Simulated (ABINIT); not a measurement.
# SnO2 (Pa-3) in ABINIT: equation of state with LDA

Aim: the equation of state of SnO2 with LDA.

Program: ABINIT 10.8.3 (patched build). These are calculated values, not measurements. Logs are shortened: lines on timing, memory, paths and dates and some standing lists are left out, and cuts for length are marked. The log counts tension as positive stress, the text compression.

### Step 1. The structure

It takes space group Pa-3 (No. 205, cubic). Conventional cell: a = 5.175 Å, b = 5.175 Å, c = 5.175 Å, α = 90.00°, β = 90.00°, γ = 90.00°. Around Sn (site symmetry -3) lie 6 O at 2.11 Å. O (site symmetry 3) has 3 Sn at 2.11 Å as nearest neighbours.

Measurements of this composition are mostly on another form, of space group No. 136.

### Step 2. Equation of state, LDA

run.abi reads:

```
ndtset 7
getwfk -1
scalecart1 3*0.9795861087
scalecart2 3*0.9864848297
scalecart3 3*0.9932883884
scalecart4 3*1.0000000000
scalecart5 3*1.0066227096
scalecart6 3*1.0131594038
scalecart7 3*1.0196128224

pp_dirpath "./"
pseudos "Sn.LDA_PW-JTH.xml, O.LDA_PW-JTH.xml"

acell 5.175256 5.175256 5.175256 Angstrom
rprim
     1.0000000000     0.0000000000     0.0000000000
     0.0000000000     1.0000000000     0.0000000000
     0.0000000000     0.0000000000     1.0000000000
ntypat 2
znucl 50 8
natom 12
typat 1 1 1 1 2 2 2 2 2 2 2 2
xred
     0.0000000000     0.0000000000     0.0000000000
     0.5000000000     0.0000000000     0.5000000000
     0.5000000000     0.5000000000     0.0000000000
     0.0000000000     0.5000000000     0.5000000000
     0.6610980000     0.8389020000     0.1610980000
     0.8389020000     0.1610980000     0.6610980000
     0.1610980000     0.6610980000     0.8389020000
     0.3389020000     0.3389020000     0.3389020000
     0.6610980000     0.6610980000     0.6610980000
     0.8389020000     0.3389020000     0.1610980000
     0.1610980000     0.8389020000     0.3389020000
     0.3389020000     0.1610980000     0.8389020000

ecut 23.0
pawecutdg 45.0

kptopt 1
ngkpt 3 3 3
nshiftk 1
shiftk 0.0 0.0 0.0

ixc 7

nband 63
occopt 3
tsmear 0.05 eV

nstep 100
tolvrs 1.0e-9

iomode 3
prtwf 1
prtden 0
prteig 0
prtebands 0
enunit 2
```

Potentials or basis: JTH PAW LDA v2.0.

Command:

```console
abinit run.abi > log 2>&1
```

run.abo:

```text
.Version 10.8.3 of ABINIT
 DATASET    1 : space group Pa -3 (#205); Bravais cP (primitive cubic)
================================================================================
 Values of the parameters that define the memory need for DATASET  1.
     intxc =       0    ionmov =       0      iscf =      17    lmnmax =      18
     lnmax =       6     mgfft =      45  mpssoang =       3    mqgrid =    3001
     natom =      12  nloc_mem =       2    nspden =       1   nspinor =       1
    nsppol =       1      nsym =      24    n1xccc =       1    ntypat =       2
    occopt =       3   xclevel =       1
       mpw =        4653          nfft =       91125          nkpt =           4
 PAW method is used; the additional fine FFT grid is defined by:
   mgfftf=        60    nfftf =    216000
================================================================================
================================================================================
[... 71 lines left out ...]
 DATASET    7 : space group Pa -3 (#205); Bravais cP (primitive cubic)
================================================================================
 Values of the parameters that define the memory need for DATASET  7.
     intxc =       0    ionmov =       0      iscf =      17    lmnmax =      18
     lnmax =       6     mgfft =      45  mpssoang =       3    mqgrid =    3012
     natom =      12  nloc_mem =       2    nspden =       1   nspinor =       1
    nsppol =       1      nsym =      24    n1xccc =       1    ntypat =       2
    occopt =       3   xclevel =       1
       mpw =        5238          nfft =       91125          nkpt =           4
 PAW method is used; the additional fine FFT grid is defined by:
   mgfftf=        64    nfftf =    262144
================================================================================
================================================================================

--------------------------------------------------------------------------------
------------- Echo of variables that govern the present computation ------------
--------------------------------------------------------------------------------
 -outvars: echo values of preprocessed input variables --------
            acell      9.7798164715E+00  9.7798164715E+00  9.7798164715E+00 Bohr
              amu      1.18710000E+02  1.59994000E+01
             ecut      2.30000000E+01 Hartree
           enunit           2
           getwfk          -1
              ixc           7
           jdtset        1    2    3    4    5    6    7
         kptrlatt        3    0    0      0    3    0      0    0    3
          kptrlen1     2.87405171E+01
          kptrlen2     2.89429218E+01
          kptrlen3     2.91425344E+01
          kptrlen4     2.93394494E+01
          kptrlen5     2.95337561E+01
          kptrlen6     2.97255391E+01
          kptrlen7     2.99148788E+01
            natom          12
            nband          63
           ndtset           7
            ngfft          45      45      45
          ngfftdg1         60      60      60
          ngfftdg2         60      60      60
          ngfftdg3         60      60      60
          ngfftdg4         60      60      60
          ngfftdg5         60      60      60
          ngfftdg6         60      60      60
          ngfftdg7         64      64      64
             nkpt           4
            nstep         100
             nsym          24
           ntypat           2
           occopt           3
        pawecutdg      4.50000000E+01 Hartree
           prtden           0
        prtebands           0
           prteig           0
            rprim1     9.7958610870E-01  0.0000000000E+00  0.0000000000E+00
                       0.0000000000E+00  9.7958610870E-01  0.0000000000E+00
                       0.0000000000E+00  0.0000000000E+00  9.7958610870E-01
            rprim2     9.8648482970E-01  0.0000000000E+00  0.0000000000E+00
                       0.0000000000E+00  9.8648482970E-01  0.0000000000E+00
                       0.0000000000E+00  0.0000000000E+00  9.8648482970E-01
            rprim3     9.9328838840E-01  0.0000000000E+00  0.0000000000E+00
                       0.0000000000E+00  9.9328838840E-01  0.0000000000E+00
                       0.0000000000E+00  0.0000000000E+00  9.9328838840E-01
            rprim4     1.0000000000E+00  0.0000000000E+00  0.0000000000E+00
[... 186 lines left out ...]
                       5.0000000000E-01  5.0000000000E-01  0.0000000000E+00
                       0.0000000000E+00  5.0000000000E-01  5.0000000000E-01
                       6.6109800000E-01  8.3890200000E-01  1.6109800000E-01
                       8.3890200000E-01  1.6109800000E-01  6.6109800000E-01
                       1.6109800000E-01  6.6109800000E-01  8.3890200000E-01
                       3.3890200000E-01  3.3890200000E-01  3.3890200000E-01
                       6.6109800000E-01  6.6109800000E-01  6.6109800000E-01
                       8.3890200000E-01  3.3890200000E-01  1.6109800000E-01
                       1.6109800000E-01  8.3890200000E-01  3.3890200000E-01
                       3.3890200000E-01  1.6109800000E-01  8.3890200000E-01
            znucl       50.00000    8.00000

================================================================================

 chkinp: Checking input parameters for consistency, jdtset=   1.

 chkinp: Checking input parameters for consistency, jdtset=   2.
[... 40 lines left out ...]
 getcut: wavevector=  0.0000  0.0000  0.0000  ngfft=  60  60  60
         ecut(hartree)=     45.000   => boxcut(ratio)=   2.07399

--- Pseudopotential description ------------------------------------------------
- pspini: atom type   1  psp file is ./Sn.LDA_PW-JTH.xml
 Pseudopotential format is: paw10
 basis_size (lnmax)=  6 (lmn_size= 18), orbitals=   0   0   1   1   2   2
 Spheres core radius: rc_sph= 2.51086398
 Shapefunction is BESSEL type: shapef(r,l)=aa(1,l)*jl(q(1,l)*r)+aa(2,l)*jl(q(2,l)*r)
 Radius for shape functions =  1.40702157
 Compensation charge density is not taken into account in XC energy/potential

- pspini: atom type   2  psp file is ./O.LDA_PW-JTH.xml
 Pseudopotential format is: paw10
 basis_size (lnmax)=  4 (lmn_size=  8), orbitals=   0   0   1   1
 Spheres core radius: rc_sph= 1.41465230
 Shapefunction is SIN type: shapef(r)=[sin(pi*r/rshp)/(pi*r/rshp)]**2
 Radius for shape functions =  1.20231231
 Compensation charge density is not taken into account in XC energy/potential

   1.40437949E+04                                ecore*ucvol(ha*bohr**3)
--------------------------------------------------------------------------------

================================================================================

--- !BeginCycle
iteration_state: {dtset: 1, }
solver: {iscf: 17, nstep: 100, nline: 4, wfoptalg: 10, }
tolerances: {tolvrs: 1.00E-09, }
...
[... 1722 lines left out ...]
 getcut: wavevector=  0.0000  0.0000  0.0000  ngfft=  64  64  64
         ecut(hartree)=     45.000   => boxcut(ratio)=   2.12541

--- Pseudopotential description ------------------------------------------------
- pspini: atom type   1  psp file is ./Sn.LDA_PW-JTH.xml
 Pseudopotential format is: paw10
 basis_size (lnmax)=  6 (lmn_size= 18), orbitals=   0   0   1   1   2   2
 Spheres core radius: rc_sph= 2.51086398
 Shapefunction is BESSEL type: shapef(r,l)=aa(1,l)*jl(q(1,l)*r)+aa(2,l)*jl(q(2,l)*r)
 Radius for shape functions =  1.40702157
 Compensation charge density is not taken into account in XC energy/potential

- pspini: atom type   2  psp file is ./O.LDA_PW-JTH.xml
 Pseudopotential format is: paw10
 basis_size (lnmax)=  4 (lmn_size=  8), orbitals=   0   0   1   1
 Spheres core radius: rc_sph= 1.41465230
 Shapefunction is SIN type: shapef(r)=[sin(pi*r/rshp)/(pi*r/rshp)]**2
 Radius for shape functions =  1.20231231
 Compensation charge density is not taken into account in XC energy/potential

--------------------------------------------------------------------------------

-inwffil : will read wavefunctions from disk file runo_DS6_WFK.nc
[... 249 lines left out ...]
-Cartesian components of stress tensor (GPa)         [Pressure= -2.1181E+01 GPa]
- sigma(1 1)=  2.11812106E+01  sigma(3 2)=  0.00000000E+00
- sigma(2 2)=  2.11812106E+01  sigma(3 1)=  0.00000000E+00
- sigma(3 3)=  2.11812106E+01  sigma(2 1)=  0.00000000E+00

== END DATASET(S) ==============================================================
================================================================================

 -outvars: echo values of variables after computation  --------
            acell      9.7798164715E+00  9.7798164715E+00  9.7798164715E+00 Bohr
           etotal1    -4.0876275725E+02
           etotal2    -4.0876067840E+02
           etotal3    -4.0875589121E+02
           etotal4    -4.0874869737E+02
           etotal5    -4.0873943751E+02
           etotal6    -4.0872845071E+02
           etotal7    -4.0871588614E+02
            fcart1    -2.2587545260E-21 -2.2587545260E-21 -0.0000000000E+00
                      -2.2587545260E-21 -2.2587545260E-21 -0.0000000000E+00
                      -2.2587545260E-21 -2.2587545260E-21 -0.0000000000E+00
                      -2.2587545260E-21 -2.2587545260E-21 -0.0000000000E+00
                      -1.7030590869E-04  1.7030590869E-04 -1.7030590869E-04
                       1.7030590869E-04 -1.7030590869E-04 -1.7030590869E-04
                      -1.7030590869E-04 -1.7030590869E-04  1.7030590869E-04
                       1.7030590869E-04  1.7030590869E-04  1.7030590869E-04
                      -1.7030590869E-04 -1.7030590869E-04 -1.7030590869E-04
                       1.7030590869E-04  1.7030590869E-04 -1.7030590869E-04
[... 178 lines left out ...]
                       4.3986645896E+00  1.7769849479E+00  8.4469469385E-01
                       8.4469469385E-01  4.3986645896E+00  1.7769849479E+00
                       1.7769849479E+00  8.4469469385E-01  4.3986645896E+00
           xangst7     0.0000000000E+00  0.0000000000E+00  0.0000000000E+00
                       2.6383786884E+00  0.0000000000E+00  2.6383786884E+00
                       2.6383786884E+00  2.6383786884E+00  0.0000000000E+00
                       0.0000000000E+00  2.6383786884E+00  2.6383786884E+00
                       3.4884537483E+00  4.4266823169E+00  8.5007505989E-01
                       4.4266823169E+00  8.5007505989E-01  3.4884537483E+00
                       8.5007505989E-01  3.4884537483E+00  4.4266823169E+00
                       1.7883036285E+00  1.7883036285E+00  1.7883036285E+00
                       3.4884537483E+00  3.4884537483E+00  3.4884537483E+00
                       4.4266823169E+00  1.7883036285E+00  8.5007505989E-01
                       8.5007505989E-01  4.4266823169E+00  1.7883036285E+00
                       1.7883036285E+00  8.5007505989E-01  4.4266823169E+00
             xred      0.0000000000E+00  0.0000000000E+00  0.0000000000E+00
                       5.0000000000E-01  0.0000000000E+00  5.0000000000E-01
                       5.0000000000E-01  5.0000000000E-01  0.0000000000E+00
                       0.0000000000E+00  5.0000000000E-01  5.0000000000E-01
                       6.6109800000E-01  8.3890200000E-01  1.6109800000E-01
                       8.3890200000E-01  1.6109800000E-01  6.6109800000E-01
                       1.6109800000E-01  6.6109800000E-01  8.3890200000E-01
                       3.3890200000E-01  3.3890200000E-01  3.3890200000E-01
                       6.6109800000E-01  6.6109800000E-01  6.6109800000E-01
                       8.3890200000E-01  3.3890200000E-01  1.6109800000E-01
                       1.6109800000E-01  8.3890200000E-01  3.3890200000E-01
                       3.3890200000E-01  1.6109800000E-01  8.3890200000E-01
 Calculation completed.
```

Run time: 6.2 min. Hardware: 1 thread of Arm Neoverse V2, shared host; peak memory 0.19 GiB.

Results:

```yaml
Equilibrium_volume: "10.82 Å³/atom (rough: see the caveat)"
Bulk_modulus_at_fixed_shape_and_positions: 238 GPa (rough)
```

Energy against volume, from the lowest point:
| volume (Å³/atom) | energy (meV/atom) |
| --- | --- |
| 10.858 | 0.00 |
| 11.089 | 4.71 |
| 11.320 | 15.57 |
| 11.551 | 31.88 |
| 11.782 | 52.88 |
| 12.013 | 77.79 |
| 12.244 | 106.29 |

Caveat: the k mesh is coarse (spacing up to 0.40 Å⁻¹), so the values aren't converged; pressures at fixed basis lie under the slope of the energies; the minimum lies near or beyond the end of the volumes run; the cell was scaled at fixed shape and fractional positions, which overstates the stiffness of a crystal with free parameters, most of all of layers and chains; the atomic spheres overlap.
